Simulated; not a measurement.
These are results of DFT PBE, scalar-relativistic, plane waves, PAW, not measurements. All cells share a 420 eV cutoff and Γ-centred k meshes spaced at most about 0.3 Å⁻¹ (about 0.25 or finer for metals, 2π included). Cells run with spin keep no moment; the others have no spin polarisation.

These are static total energies at zero pressure.

Question: Order these relaxed structures of NbTe2 by energy, lowest first, with the energy over the lowest of them.
A.

Space group P6/mmm (No. 191). a = 5.337 Å, b = 5.337 Å, c = 6.287 Å, α = 90.00°, β = 90.00°, γ = 120.00°
```
atom  site  symmetry       x       y       z
  Nb    2e       6mm  0.0000  0.0000  0.1895
  Te    4h       3m. 0.3333  0.6667  0.2504
```

B.

Space group P4_2/nmc:1 (No. 137). a = 4.827 Å, b = 4.827 Å, c = 7.040 Å, α = 90.00°, β = 90.00°, γ = 90.00°
| atom | site | symmetry | x | y | z |
| --- | --- | --- | --- | --- | --- |
| Nb | 2a | -4m2 | 0.0000 | 0.0000 | 0.0000 |
| Te | 4d | 2mm. | 0.0000 | 0.5000 | 0.2115 |

C.

Space group P4/mmm (No. 123). a = 5.588 Å, b = 5.588 Å, c = 2.970 Å, α = 90.00°, β = 90.00°, γ = 90.00°
| atom | site | symmetry | x | y | z |
| --- | --- | --- | --- | --- | --- |
| Nb | 1b | 4/mmm | 0.0000 | 0.0000 | 0.5000 |
| Te | 2e | mmm. | 0.5000 | 0.0000 | 0.5000 |

D.

Space group C2/m (No. 12). a = 15.168 Å, b = 3.656 Å, c = 9.684 Å, α = 90.00°, β = 112.29°, γ = 90.00°
```json
{"atom": "Nb", "site": "4i", "symmetry": "m", "x": "0.6370", "y": "0.0000", "z": "0.2875"}
{"atom": "Nb", "site": "2a", "symmetry": "2/m", "x": "0.0000", "y": "0.0000", "z": "0.0000"}
{"atom": "Te", "site": "4i", "symmetry": "m", "x": "0.7938", "y": "0.5000", "z": "0.3862"}
{"atom": "Te", "site": "4i", "symmetry": "m", "x": "0.9956", "y": "0.0000", "z": "0.6979"}
{"atom": "Te", "site": "4i", "symmetry": "m", "x": "0.6477", "y": "0.0000", "z": "0.0167"}
```

E.

Space group P-3m1 (No. 164). a = 3.684 Å, b = 3.684 Å, c = 7.310 Å, α = 90.00°, β = 90.00°, γ = 120.00°
| atom | site | symmetry | x | y | z |
| --- | --- | --- | --- | --- | --- |
| Nb | 1a | -3m. | 0.0000 | 0.0000 | 0.0000 |
| Te | 2d | 3m. | 0.6667 | 0.3333 | 0.7480 |

Answer: D (0 meV/atom), E (36 meV/atom), B (471 meV/atom), A (689 meV/atom), C (737 meV/atom). Forms: D C2/m; E cadmium iodide type, P-3m1; B tetragonal zirconia type, P4_2/nmc; A P6/mmm; C P4/mmm. Counting Te atoms around Nb (those within 1.25 times the shortest such distance or 1.15 times the sum of covalent radii; a plus sign parts nearer from farther groups): D has Nb 6; E has Nb 6; B has Nb 4+4; A has Nb 6; C has Nb 4. C holds Te–Te chains (shortest 2.97 Å) (bonds between like non-metal atoms; other contacts aren't counted). Origin: A, B and C, invented; D, reached from a cell as deposited in COD, among other starts; E, reached from a Materials Project cell. Shaken at random and relaxed again, D came back. Shaken at random and relaxed again, E came back.

Weakly bound directions are ill-defined at this level, which has no dispersion term (C2/m, P-3m1), and this can change margins and order among such cells. Spin–orbit coupling, which can matter for Te, is left out. Cells without such a test can be saddle points. Some structure types and database cells were kept out of the candidates from the start, so a known form may be missing.
